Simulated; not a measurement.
Crystal: TaRu.

```
Ta Ru
1.0
     3.18700    0.00000    0.00000
     0.00000    3.18700    0.00000
     0.00000    0.00000    3.18700
Ta Ru
1 1
Direct
  0.50000 0.50000 0.50000
  0.00000 0.00000 0.00000
```

```yaml
Program: an electronic-structure code
Task: relaxation of cell and atoms
Functional: PBEsol0
Potentials_or_basis: built-in PAW
Cutoff: "420 eV (not typed: the program's choice for these potentials)"
k_mesh: 4 × 4 × 4
Occupations: fermi-dirac, width 0.05 eV
Spin: no spin polarisation
```

At the start: volume 16.19 Å³/atom.

**Question.** Where does the relaxation end?

**Answer.** It ends after 5 steps and the volume is 15.20 Å³/atom (-6.1 %); space group Pm-3m (No. 221, to 0.05 Å).

Step by step:
```
step  energy change (eV)  largest force (eV/Å)  volume (Å³)
   1              0.0000                0.0000        32.37
   2             -0.1435                0.0000        30.77
   3             -0.1475                0.0000        30.31
   4             -0.1477                0.0000        30.40
   5             -0.1471                0.0000        30.40
```

Final structure:
```
Ta Ru
1.0
     3.12096    0.00000    0.00000
     0.00000    3.12096    0.00000
     0.00000    0.00000    3.12096
Ta Ru
1 1
Direct
  0.50000 0.50000 0.50000
  0.00000 0.00000 0.00000
```

Caveat: the k mesh is coarse (spacing up to 0.49 Å⁻¹), so the values aren't converged, least of all with exact exchange; the plane-wave basis is chosen anew once the cell has moved, so the energies of steps on either side of that aren't comparable; the PAW data sets come from PBE, with cores solved anew for the run's functional, which leaves a small shift of forces and pressure.

Timing: the PBEsol0 cell relaxation behind this (2 atoms in its input) took 25 s of wall time on one NVIDIA H100 GPU, with 2 threads of AMD EPYC 7R13 (Zen 3). The host was shared with other jobs. The program was a development build.
